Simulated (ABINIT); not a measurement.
Write the native input for ABINIT 10.8.3 (patched build) that does the following.

- Task: single point
- Functional: PBE
- Potentials or basis: JTH PAW PBE v2.0
- Cutoff: 680 eV
- k mesh: 3 × 3 × 3
- Occupations: fermi-dirac, width 0.05 eV
- Spin: no spin polarisation
- Fine-grid cutoff: 1278.94 eV
- Exchange and correlation inside the PAW spheres: full angular mesh (pawxcdev 0, this build's default; the released program takes 1)

Crystal: LaSb.

```
CELL_PARAMETERS angstrom
0.00000 3.24500 3.24500
3.24500 0.00000 3.24500
3.24500 3.24500 0.00000
ATOMIC_POSITIONS crystal
La 0.00000 0.00000 0.00000
Sb 0.50000 0.50000 0.50000
```

These files were run (other wordings do the same):

run.abi

```
pp_dirpath "./"
pseudos "La.GGA_PBE-JTH.xml, Sb.GGA_PBE-JTH.xml"

acell 3*1.0
rprim
     0.0000000000     6.1321612744     6.1321612744
     6.1321612744     0.0000000000     6.1321612744
     6.1321612744     6.1321612744     0.0000000000
ntypat 2
znucl 57 51
natom 2
typat 1 2
xcart
     0.0000000000     0.0000000000     0.0000000000
     3.2450000000     3.2450000000     3.2450000000 Angstrom

ecut 25.0
pawecutdg 47.0

kptopt 1
ngkpt 3 3 3
nshiftk 1
shiftk 0.0 0.0 0.0

ixc 11

nband 20
occopt 3
tsmear 0.00183747

nstep 100
tolvrs 1.0e-9

iomode 3
prtwf 0
prtden 0
prteig 0
prtebands 0
enunit 2
```

Potentials or basis: JTH PAW PBE v2.0.

Run with:

```bash
$ abinit run.abi > log 2>&1
```

Results of the run:

| Item | Value |
| --- | --- |
| Pressure | 1.8 GPa |
| Band gap on the k mesh | none (metal or under the smearing width) |
| Valence electrons inside the program's atomic spheres | La 7.89; Sb 12.60 |

Caveat: the k mesh is coarse (spacing up to 0.56 Å⁻¹), so the values aren't converged.

Wall time 15 s on 1 thread of Arm Neoverse V2 (shared host), peak memory 0.14 GiB.
